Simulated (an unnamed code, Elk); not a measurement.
**BaS: computed DOS**

Space group Fm-3m (No. 225). a = 6.388 Å, b = 6.388 Å, c = 6.388 Å, α = 90.00°, β = 90.00°, γ = 90.00°
```csv
atom,site,symmetry,x,y,z
Ba,4a,m-3m,0.0000,0.0000,0.0000
S,4b,m-3m,0.5000,0.0000,0.0000
```

The runs use the primitive cell with vectors (0.000, 3.194, 3.194), (3.194, 0.000, 3.194), (3.194, 3.194, 0.000) Å, to which the k mesh refers.

The cell is COD entry 9008600, as deposited and not checked against the literature; nothing was relaxed.

No spin–orbit coupling, which matters for the heavy atoms here.

Level of theory: Elk 11.2.3 with local patches, DFT, TB-mBJ exchange potential with LDA correlation, all-electron APW+lo, Dirac cores, scalar-relativistic bands.

The runs use a Γ-centred 7×7×7 k mesh, Fermi–Dirac smearing of 0.0136 eV, R·Kmax = 8 on the mean sphere radius, lmax = 10, no spin polarisation; local orbitals for empty d or f shells were added to the species files; the unnamed code's LAPW agrees with Elk's plain run of this crystal within 0.15 eV in the gap (where the two part, Elk's levels and gaps are left out).

States per eV and cell, averaged over 0.4 eV, from -12.2 to 6.9 eV, with energies (bin centres) from the valence-band top; empty bins are left out. The partial columns, the largest 4 alone, are parts inside the muffin-tin spheres by angular momentum, or the part between the spheres (interstitial), summed over atoms of an element.

```
E (eV)  total  interstitial  Ba p   S p  Ba d
 -12.1   0.92          0.18  0.57  0.00  0.00
 -11.7   3.14          0.57  2.02  0.01  0.00
 -11.3   5.49          0.66  4.62  0.02  0.00
 -10.9   6.01          0.62  5.34  0.02  0.00
 -10.2   0.12          0.02  0.02  0.00  0.00
  -9.8   1.56          0.28  0.35  0.00  0.01
  -9.4   2.81          0.45  0.74  0.00  0.01
  -9.0   0.71          0.10  0.20  0.00  0.00
  -1.7   0.05          0.02  0.00  0.02  0.00
  -1.3   1.64          0.76  0.02  0.77  0.05
  -0.9   4.31          1.87  0.06  2.14  0.17
  -0.5   6.14          2.47  0.18  3.23  0.21
  -0.2   3.37          1.32  0.12  1.82  0.07
   0.2   0.06          0.02  0.00  0.03  0.00
   3.3   0.06          0.04  0.00  0.00  0.02
   3.7   0.35          0.22  0.00  0.01  0.11
   4.1   0.68          0.42  0.00  0.02  0.21
   4.5   1.22          0.73  0.00  0.04  0.38
   4.9   1.54          0.90  0.01  0.06  0.49
   5.2   1.31          0.74  0.01  0.05  0.43
   5.6   1.47          0.77  0.01  0.04  0.54
   6.0   3.00          1.48  0.02  0.11  1.14
   6.4   3.54          1.66  0.02  0.15  1.40
   6.8   3.96          1.75  0.03  0.14  1.65
```

Question: Which of the resolved shells contributes most in the top eV of the valence band?

Answer: S p, with 53 % of all states there; Ba d follows with 3 %.

Wall-clock times with 2 atoms in the input: unnamed code, 15 s, on one thread of Arm Neoverse processors. The times give a sense of scale. The hosts were shared with other jobs. The unnamed code was a development build.
